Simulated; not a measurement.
**From the elastic tensor of SiRu to moduli and sound speeds**

All numbers below come from DFT PBE, scalar-relativistic, plane waves, PAW. Plane waves to 420 eV; Γ-centred k mesh 18×18×18; Fermi-Dirac smearing of 0.15 eV. No spin polarisation.

Space group Pm-3m (No. 221), cubic, a = 2.937 Å. Si has 8 Ru at 2.54 Å and 6 Si at 2.94 Å; Ru is surrounded by 8 Si at 2.54 Å and 6 Ru at 2.94 Å.

It was relaxed at this level from a Materials Project cell. In a metal, frequencies and elastic constants depend on the k mesh and the smearing, soft modes and shear constants most.

Relaxed-ion constants (GPa, on the Cartesian axes of the calculation):
```
491.4 133.7 133.7   0.0   0.0   0.0
133.7 491.4 133.7   0.0   0.0   0.0
133.7 133.7 491.4   0.0   0.0   0.0
  0.0   0.0   0.0  76.1   0.0   0.0
  0.0   0.0   0.0   0.0  76.1   0.0
  0.0   0.0   0.0   0.0   0.0  76.1
```

Density 8.466 g/cm³; 2 atoms in 25.33 Å³.

```
Bulk modulus, Voigt / Reuss / Hill          : 252.9 / 252.9 / 252.9 GPa
Shear modulus, Voigt / Reuss / Hill         : 117.2 / 98.9 / 108.0 GPa
Young's modulus                             : 284 GPa
Poisson ratio                               : 0.313
Pugh ratio B/G                              : 2.34 (over 1.75, the rule of thumb for ductile)
Universal anisotropy index                  : 0.93
Longitudinal and transverse sound speeds    : 6847 and 3572 m/s
Debye temperature from the mean sound speed : 510 K
```

The PBE elastic-constant run behind this (2 atoms in its input) took 81 s (wall time) on one thread of Intel Xeon Platinum 8488C (Sapphire Rapids), with a peak memory of 0.66 GiB. The command was `dft run input.yaml --threads 1 --pin off --max-ram 2560MiB --backend cpu --events-out ev --progress --plain --runs-dir out`. The host was shared with other jobs. The program was a development build.
